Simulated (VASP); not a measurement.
A run of VASP 6.6.1 is set up as follows.

run.py

```python
from ase.calculators.vasp import Vasp
from ase.eos import EquationOfState
from ase.io import Trajectory
from ase.io import read
from ase.units import GPa

atoms = read('TiSe.cif')
calc = Vasp(
    directory='calc',
    xc='pbe',
    pp='PBE',
    setups='minimal',
    pp_version='54',
    prec='Accurate',
    encut=500,
    ediff=1e-07,
    ismear=-5,
    sigma=0.05,
    lreal=False,
    lasph=True,
    nelm=80,
    algo='Normal',
    isif=2,
    lwave=False,
    lcharg=False,
    kpts=[9, 9, 5],
    gamma=True,
)
atoms.calc = calc
cell = atoms.cell.copy()
volumes, energies = [], []
traj = Trajectory('eos.traj', 'w')
for x in [0.94, 0.96, 0.98, 1.0, 1.02, 1.04, 1.06]:
    atoms.set_cell(cell * x ** (1 / 3), scale_atoms=True)
    volumes.append(atoms.get_volume())
    energies.append(atoms.get_potential_energy())
    traj.write(atoms)
    print(f'{x:5.2f} {volumes[-1]:12.5f} {energies[-1]:14.6f}')

v0, e0, B = EquationOfState(volumes, energies, eos='birchmurnaghan').fit()
print(f'V0 = {v0:.4f} A^3, E0 = {e0:.6f} eV, B = {B / GPa:.2f} GPa')
```

File TiSe.cif:

```cif
data_TiSe
_cell_length_a 3.55900000
_cell_length_b 3.55900000
_cell_length_c 6.22000000
_cell_angle_alpha 90.00000000
_cell_angle_beta 90.00000000
_cell_angle_gamma 120.00000000
_space_group_name_H-M_alt 'P1'
_space_group_name_Hall 'P 1'
_space_group_IT_number 1
loop_
_space_group_symop_operation_xyz
'x,y,z'
loop_
_atom_site_label
_atom_site_type_symbol
_atom_site_symmetry_multiplicity
_atom_site_Wyckoff_symbol
_atom_site_fract_x
_atom_site_fract_y
_atom_site_fract_z
_atom_site_occupancy
Se1 Se 1 a 0.6666666667 0.3333333333 0.7500000000 1
Se2 Se 1 a 0.3333333333 0.6666666667 0.2500000000 1
Ti1 Ti 1 a 0.0000000000 0.0000000000 0.5000000000 1
Ti2 Ti 1 a 0.0000000000 0.0000000000 0.0000000000 1
```

Potentials or basis: VASP PAW PBE potentials, release 54 (Se, Ti).

The run is started by

```bash
$ python run.py
```

Estimate the equilibrium volume.

17.69 Å³/atom.

Predict the pressure derivative of the bulk modulus.

4.6.

What does it give for the bulk modulus at fixed shape and positions?

113 GPa.

Energy against volume, from the lowest point:
| volume (Å³/atom) | energy (meV/atom) |
| --- | --- |
| 16.034 | 65.69 |
| 16.375 | 39.79 |
| 16.716 | 20.97 |
| 17.058 | 8.49 |
| 17.399 | 1.70 |
| 17.740 | 0.00 |
| 18.081 | 2.87 |

Caveat: the cell was scaled at fixed shape and fractional positions, which overstates the stiffness of a crystal with free parameters, most of all of layers and chains.

Run time: the PBE equation of state behind this (4 atoms in its input) took 2.2 min of wall time on one MPI rank of Intel Xeon 6975P-C (Granite Rapids). The host was shared with other jobs.
